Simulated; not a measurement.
CrI₂ (C2/m): the volume from the results

The reference geometry is a structure from the Materials Project; nothing is relaxed.

Settings: PBEsol, 6×6×3 k mesh, Fermi–Dirac smearing of 0.02 eV. PAW means the program on its default frozen-core files. Site moments are integrated in spheres about the atoms.

The run was typed so:

```yaml
crystal:
  lattice:
    - [3.935452, -1.973483, 0.0]
    - [3.935452, 1.973483, 0.0]
    - [-3.472495, 0.0, 7.313896]
  atoms:
    - { symbol: Cr, position: [0.0, 0.0, 0.0], spin: 3.0 }
    - { symbol: I, position: [0.276363, 0.276363, 0.776738] }
    - { symbol: I, position: [0.723637, 0.723637, 0.223262] }
magnetization:
  spin_polarized: true
kpoints:
  mp_grid: { grid: [6, 6, 3] }
scf:
  occupations: { method: fermi_dirac, width: 0.02 }
  lower_state_search: "off"
hamiltonian:
  xc: pbesol
  pseudopotentials: { kind: paw }
output:
  forces: true
  stress: true
  eigenvalues: true
  populations: true
```

Command: `dft run input.yaml --threads 2 --pin off --max-ram 6144MiB --backend cpu --events-out ev --progress --plain --runs-dir out`

The cell is scaled evenly, and every run starts from the same moments. Some of the runs:

```csv
V/V₀,cell moment (μB),largest site moment (μB),F − F(V₀) (meV/atom)
0.7,3.74,3.04,388
0.88,4.00,3.49,4
1.12,4.00,3.75,82
```

Q: Another run of the series gave cell moment (μB) = 4.00, largest site moment (μB) = 3.57, F − F(V₀) (meV/atom) = -13. At which V/V₀ was it made?
A. 1.2
B. 0.94
C. 0.82
D. 1.06
E. 0.76

A: B. V/V₀ = 0.94.

Q: Another run of the series gave cell moment (μB) = 4.00, largest site moment (μB) = 3.70, F − F(V₀) (meV/atom) = 34. At which V/V₀ was it made?
A. 0.94
B. 0.76
C. 1.06
D. 1.2
E. 0.82

A: C. V/V₀ = 1.06.

The whole series:

```tsv
V/V₀	cell moment (μB)	largest site moment (μB)	F − F(V₀) (meV/atom)
0.7	3.74	3.04	388
0.76	3.94	3.28	185
0.82	4.00	3.41	64
0.88	4.00	3.49	4
0.94	4.00	3.57	-13
1	4.00	3.63	0
1.06	4.00	3.70	34
1.12	4.00	3.75	82
1.2	4.00	3.82	162
```

The PAW files were made with PBE; the program remakes their cores once for the run's functional and then keeps them frozen. Under strong compression frozen cores are worth checking against an all-electron run. The runs typed with the search for lower states off end where their start leads. Spin–orbit coupling is left out although heavy atoms are present. These are results for the start and cell typed. The real compound can order otherwise, in a larger cell, or not at all, since semilocal functionals without spin fluctuations often overstate magnetism; near a collapse of the moment, mesh and smearing move it by tens of per cent.

Time and hardware: 9 timed runs behind this (inputs of 3 atoms) took 4.6 to 8.7 s of wall time each (median 6.4 s), on 2 threads of Intel Xeon Platinum 8488C (Sapphire Rapids). The hosts were shared, and the program was a development build.
